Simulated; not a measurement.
## GaSe under changes of volume

One of the cells (26.845 Å³/atom); the others are scaled copies at fixed shape and fractional positions:

```xyz
4
Lattice="1.8871 1.0895 8.7047 -1.8871 1.0895 8.7047 0.0000 -2.1790 8.7047" Properties=species:S:1:pos:R:3 pbc="T T T"
Se    0.0000    0.0000   15.0411
Se    0.0000    0.0000   19.7859
Ga    0.0000    0.0000   24.9008
Ga    0.0000    0.0000    1.2225
```

Measurements of this composition are mostly on another form, of space group No. 187.

| Quantity | Value |
| --- | --- |
| Program | unnamed code |
| Functional | LDA |
| Potentials or basis | built-in PAW |
| Cutoff | 420 eV (not typed: the program's choice for these potentials) |
| k mesh | 8 × 8 × 8 |
| Occupations | fermi-dirac, width 0.05 eV |
| Spin | no spin polarisation |

```csv
volume (Å³/atom),energy over the lowest point (meV/atom),pressure (GPa),gap on the mesh (eV),largest force (eV/Å)
25.235,?,?,?,?
25.772,0.00,-0.1,1.29,0.190
26.308,2.33,-1.3,1.20,0.061
26.845,8.24,-2.3,1.11,0.140
27.382,17.36,-3.2,1.03,0.284
27.919,29.33,-4.0,0.96,0.416
28.456,43.82,-4.7,0.89,0.540
```

Q: What does the run at 25.235 Å³/atom give?

A: Energy over the lowest point 1.71 meV/atom; pressure 1.2 GPa; gap on the mesh 1.38 eV; largest force 0.371 eV/Å.

Worked out: A Birch-Murnaghan fit of order 3 (a polynomial in V^(-2/3)) to the other rows has its minimum at 25.72 Å³/atom, just outside them, with B0 = V·E''(V) = 58 GPa and B' = 4.6 at fixed shape and positions, which overstates the stiffness. It gives 1.71 meV/atom at 25.235 Å³/atom, against the run's 1.71, and -dE/dV = 1.2 GPa, against 1.2. A straight line through the other rows of the gap, of slope -4.04 eV per unit of ln V (its deformation potential), extrapolates to 1.37 eV, against the run's 1.38.

Energies are extrapolated to zero smearing.

Caveats: the PAW data sets come from PBE, with cores solved anew for the run's functional, which leaves a small shift of forces and pressure.

A mesh can miss the band edges. Spin-orbit coupling on Ga, Se is left out.

Time and hardware: 7 timed runs behind this (LDA single point; inputs of 4 atoms) took 11 to 22 s of wall time each (median 12 s), on one thread of Intel Xeon at 2.3 GHz. Launch command: `dft run input.yaml --threads 1 --pin off --max-ram 3584MiB --backend cpu --events-out ev --progress --plain --runs-dir out`. The hosts were shared with other jobs. The program was a development build.
